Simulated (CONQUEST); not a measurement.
Ta3Sn:

```
CELL_PARAMETERS angstrom
5.27600 0.00000 0.00000
0.00000 5.27600 0.00000
0.00000 0.00000 5.27600
ATOMIC_POSITIONS crystal
Ta 0.25000 0.50000 0.00000
Ta 0.75000 0.50000 0.00000
Ta 0.00000 0.25000 0.50000
Ta 0.50000 0.00000 0.25000
Ta 0.00000 0.75000 0.50000
Ta 0.50000 0.00000 0.75000
Sn 0.50000 0.50000 0.50000
Sn 0.00000 0.00000 0.00000
```

- Program: CONQUEST 1.3
- Task: single point
- Functional: PBE
- Potentials or basis: PseudoDojo NC PBE, DZP, grid cutoff 120 Ha
- k mesh: 5 × 5 × 5
- Occupations: fermi-dirac, width 0.05 eV
- Spin: no spin polarisation

On this cell: pressure 6.4 GPa; largest force zero by symmetry; band gap on the k mesh none (metal or under the smearing width).

The same run follows on a disturbed copy (atoms moved at random, drawn with an rms of 0.05 Å):

```
Ta Sn
1.0
     5.27600    0.00000    0.00000
     0.00000    5.27600    0.00000
     0.00000    0.00000    5.27600
Ta Sn
6 2
Direct
  0.25038 0.51005 0.99928
  0.75194 0.49676 0.99537
  0.00788 0.25011 0.49147
  0.50823 0.00654 0.24875
  0.99866 0.75968 0.51132
  0.50316 0.00569 0.74277
  0.49225 0.49823 0.50971
  0.99892 0.00822 0.98514
```

Question: What changes?

Answer: The energy (extrapolated to zero smearing) moves by +17.4 meV/atom; pressure 6.8 GPa; largest force 1.197 eV/Å; band gap on the k mesh none (metal or under the smearing width).

Forces in eV/Å, atoms in the order of the input:
```
Ta   0.113  0.096  0.370
Ta  -0.086  0.265  0.357
Ta  -0.384  0.625 -0.398
Ta  -0.225 -0.262 -0.316
Ta  -0.253 -0.820 -0.768
Ta  -0.227 -0.252  0.513
Sn   0.669  0.554 -0.825
Sn   0.394 -0.206  1.065
```

Stress tensor (GPa, compression positive):
```
 5.37 -0.14  0.01
-0.14  7.35  0.80
 0.01  0.80  7.81
```

Caveats: the basis of atomic orbitals isn't converged, which shifts pressures, moduli and gaps.

Cost: of two timed runs behind this (PBE single point), the shorter took 2.6 min of wall time and the longer 3.7 min, on one thread of Intel Xeon Platinum 8488C (Sapphire Rapids). Launch command: `OMP_NUM_THREADS=1 Conquest`. The hosts were shared with other jobs, which can slow a run.
